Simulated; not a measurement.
Predict the output of the script below (unnamed code through its Python package).

`cu2s_convert.py`:
```python
from dataclasses import dataclass
from pathlib import Path

import dft


@dataclass(frozen=True)
class Options:
    mixing_beta: float = 0.2
    kspacing: float = 0.4
    xc: str = 'lda'
    filling: str = 'fixed'


settings = Options()

crystal = (
    dft.Lattice.from_parameters(7.006232, 7.006232, 3.805692, alpha=90, beta=90, gamma=90)
    .space_group(141, hermann_mauguin='I41/amd', origin_choice=1)
    .atom('Cu', (0.0, 0.75, 0.125))
    .atom('S', (0.0, 0.5, 0.75))
    .primitive()
)

job = (
    crystal.calculation()
    .mixing('msr1', ndim=4, beta=settings.mixing_beta)
    .kpoints(spacing=settings.kspacing)
    .functional(settings.xc)
    .occupations(settings.filling)
    .basis(39 * dft.Ry, density_ratio=4)
    .optics(broadening_width=0.1)
)
Path('written.yaml').write_text(job.to_yaml())
back = dft.Calculation.from_yaml('written.yaml')
print(back.to_python())
print('same input:', back.to_yaml() == job.to_yaml())
```

`python cu2s_convert.py` gives:
```text
(
    az.Lattice.from_parameters(7.006232, 7.006232, 3.805692, alpha=90.0, beta=90.0, gamma=90.0)
    .space_group(141, hermann_mauguin="I41/amd", origin_choice=1)
    .atom("Cu", (0.0, 0.75, 0.125))
    .atom("S", (0.0, 0.5, 0.75))
    .primitive()
    .calculation()
    .basis(cutoff=530.622031796766, density_ratio=4)
    .kpoints(spacing=0.4)
    .functional("lda")
    .mixing(algorithm="msr1", beta=0.2, ndim=4)
    .occupations(method="fixed")
    .optics(broadening_width=0.1)
)

same input: True
```

It writes `written.yaml`:
```yaml
crystal:
  lattice:
    a: 7.006232
    b: 7.006232
    c: 3.805692
    alpha: 90.0
    beta: 90.0
    gamma: 90.0
  space_group: 141
  setting:
    hermann_mauguin: I41/amd
    origin_choice: 1
  atoms:
    - { symbol: Cu, position: [0.0, 0.75, 0.125] }
    - { symbol: S, position: [0.0, 0.5, 0.75] }
  reduce_to_primitive: true
basis:
  ecutwfc: 530.622031796766
  ecutrho_ratio: 4
kpoints:
  mp_grid:
    kspacing: 0.4
hamiltonian:
  xc: lda
scf:
  mixing:
    algorithm: msr1
    beta: 0.2
    ndim: 4
  occupations:
    method: fixed
output:
  optics:
    sigma: 0.1
```

The input is only written out: it wasn't run, and its settings aren't tested. The structure comes from a database and needn't be a stable phase.

Cost: the run behind this (6 atoms in its input) took 0.5 s on one thread of Arm Neoverse V1. The host was shared, so the time is rough. The program was a development build.
